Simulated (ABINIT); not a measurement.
Runs of ABINIT 10.8.3 (patched build) on CdS (Hawleyite). The structure is cubic, space group F-43m (No. 216). Conventional cell: a = 5.833 Å, b = 5.833 Å, c = 5.833 Å, α = 90.00°, β = 90.00°, γ = 90.00°. Cd (site symmetry -43m) has 4 S at 2.53 Å as nearest neighbours. S (site symmetry -43m) is surrounded by 4 Cd at 2.53 Å. 

```csv
task,level,potentials or basis,k mesh,cutoff (eV),smearing,fine-grid cutoff,most SCF steps,mesh quality,gap on the mesh (eV),V0 of scaled cells (Å³/atom),B0 (GPa)
equation of state,LDA,JTH PAW LDA v2.0,8 × 8 × 8,707,fermi-dirac 0.05 eV,1306.15 eV,-,not flagged,-,23.86,(a)
equation of state,BLYP+D3(BJ),JTH PAW PBE v2.0,8 × 8 × 8,544,fermi-dirac 0.05 eV,1088.46 eV,-,not flagged,-,25.28,58
single point,B3LYP,SPMS NC PBE v1.0,3 × 3 × 3,1034,fixed,-,60,coarse,2.52,-,-
equation of state,PBE,JTH PAW PBE v2.0,8 × 8 × 8,707,fermi-dirac 0.05 eV,1306.15 eV,-,not flagged,-,26.04,53
equation of state,PBE,JTH PAW PBE v2.0,8 × 8 × 8,544,fermi-dirac 0.05 eV,1088.46 eV,-,not flagged,-,26.04,(b)
single point,LDA,JTH PAW LDA v2.0,3 × 3 × 3,544,fermi-dirac 0.05 eV,1088.46 eV,-,coarse,0.78,-,-
equation of state,AM05,JTH PAW PBE v2.0,8 × 8 × 8,599,fermi-dirac 0.05 eV,1197.3 eV,-,not flagged,-,24.95,58
single point,r2SCAN,JTH PAW PBE v2.0,3 × 3 × 3,707,fermi-dirac 0.05 eV,1306.15 eV,-,coarse,1.52,-,-
```

Alike in all rows: no spin polarisation; cell as given.

Estimate the missing entries.

(a) 68; (b) 54.

Caveats: some runs use coarse meshes; pressures at fixed basis lie under the slope of the energies (some runs); the PAW data sets were made with another functional, which shifts forces and pressure a little (some runs); an odd mesh through Γ misses points on the zone boundary, where band edges often lie (some runs); exact exchange is summed on a coarse mesh, which widens gaps by tenths of an eV (some runs); the pressure on the cell as given is tens of GPa (some runs); the potentials were made for another functional, which shifts forces and pressure (some runs).

A k mesh can miss the band edges, and the runs leave out spin-orbit coupling on Cd.

Not every run made on this cell is shown here.

Wall time of the runs with 2 atoms in the input: LDA single point, 4.5 s on one thread; r2SCAN single point, 37 s on one thread; BLYP+D3(BJ) equation of state, 1.9 min on one thread; PBE equation of state (2 runs), 2.1 to 3.3 min each on one thread; LDA equation of state, 2.7 min on one thread; AM05 equation of state, 4.6 min on one thread; B3LYP single point, 5.1 min on 4 MPI ranks. They ran on various Arm Neoverse and Intel Xeon processors. Launch command of the longest: `mpirun --bind-to none -np 4 abinit run.abi > log 2>&1`. This isn't a like-for-like benchmark. The hosts were shared with other jobs, which can slow a run.
